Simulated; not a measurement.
Debugging a calculation of Ti2O

Someone meant to compute Ti2O with PBE, plane waves and PAW and wrote this input.

```yaml
crystal:
  lattice:
    - [2.9193980238, 0.0, 0.0]
    - [-1.4596990119, 2.5282728524, 0.0]
    - [0.0, 0.0, 4.713]
  atoms:
    - { symbol: Ti, position: [1.4597, 0.8428, 1.3137] }
    - { symbol: Ti, position: [0.0, 1.6855, 3.3993] }
    - { symbol: O, position: [0.0, 0.0, 0.0] }
basis:
  ecutwfc: 420
kpoints:
  mp_grid: { grid: [12, 12, 4] }
hamiltonian:
  xc: pbe
scf:
  occupations: { method: gaussian, width: 0.1 }
  max_iter: 97
output:
  forces: true
  stress: true
  eigenvalues: true
```

Command:

```bash
dft run input.yaml --threads 1 --pin off --max-ram 2560MiB --backend cpu --events-out ev --progress --plain --runs-dir out
```

From the log (HF is the Harris–Foulkes energy, dr2 the density residual in eV):

```text
Pseudopotential: Ti, paw, valence charge 12, recommended cutoff 420 eV (normal)
Pseudopotential: O, paw, valence charge 6, recommended cutoff 420 eV (normal)
Crystal: 3 atoms, lattice volume = 34.787 Å³
Basis set: ecut = 420 eV, 687 PW (Γ), exchange–correlation on 40×40×64 points (8 copies of the dense FFT grid, shifted against one another)
Bands: 19, of which v1, the nominal top of the filled ones, is band 15 counted from 1 (14 counted from 0)
Symmetry: 1 space group operations
Space group: P1 (ITA 1), of the structure as read, at distance tolerance 3.3e-5 Å
k-points: 292 of 576 (time reversal used)
Initial density: superposition of atomic densities, corrected by the library's trained network
SCF iter   1: HF=-9771.847206 eV  Δρ=5.63e0  dr2=5.07e3
SCF iter   2: HF=-6021.400279 eV  Δρ=2.29e0  dr2=7.99e2
SCF iter   3: HF=-5591.787157 eV  Δρ=7.88e-1  dr2=2.82e2
SCF iter   4: HF=-5540.840493 eV  Δρ=3.07e-1  dr2=2.30e1
   ...
SCF iter  10: HF=-5533.275475 eV  Δρ=1.85e-4  dr2=1.04e-5
SCF iter  11: HF=-5533.275479 eV  Δρ=5.33e-5  dr2=8.05e-7
SCF iter  12: F=-5533.275479 eV  HF=-5533.275479 eV  Δρ=1.14e-5  dr2=4.63e-8
SCF 1 converged in 12 iterations: F = -5533.275479 eV  dr2 = 4.63e-8
SCF converged after 12 iterations
Free energy (F): -5533.275479 eV
E sigma→0 (E₀):  -5533.271152 eV
Entropy (-TS):   -0.008654 eV (-2.885 meV/atom)
Fermi energy:    13.102805 eV
--- Forces (eV/Å), atoms counted from 1 ---
  atom   1  Ti   137.69900431    52.43486215   -57.83189992
  atom   2  Ti  -139.26445552   -52.45822061    56.89227249
  atom   3  O      1.56565836     0.02355062     0.93938191
--- Stress (GPa, compression-positive) ---
      848.441466     265.536457    -268.358860
      265.536412     142.727012     -99.032624
     -268.358832     -99.032637      85.880580
  P = ⅓ Tr σ = 359.0164 GPa (3590.164 kbar)
```

Task: Which fault does the input hold?
A. Lattice vectors converted from bohr twice
B. An atom listed twice
C. Cartesian positions typed as fractional ones
D. Starting moments without spin polarisation
E. One k-point for a metal

Result: C. The positions, taken modulo the cell, no longer form the crystal. The cure is fractional positions.

Fix (which also takes the mesh and iteration limit of the reference run):

```diff
 crystal:
   atoms:
-    - { symbol: Ti, position: [1.4597, 0.8428, 1.3137] }
-    - { symbol: Ti, position: [0.0, 1.6855, 3.3993] }
+    - { symbol: Ti, position: [0.6666666667, 0.3333333333, 0.27874] }
+    - { symbol: Ti, position: [0.3333333333, 0.6666666667, 0.72126] }
 kpoints:
-  mp_grid: { grid: [12, 12, 4] }
+  mp_grid: { grid: [18, 18, 10] }
 scf:
-  max_iter: 97
```

With the mended input the run converges and gives a pressure of 11.89 GPa, a largest force of 1.108 eV/Å, no gap. The faulty run's energy lay 12.10 eV per atom higher.

The mended run took 20 s on 1 thread of Intel(R) Xeon(R) Processor @ 2.70GHz (shared host), peak memory 0.47 GiB.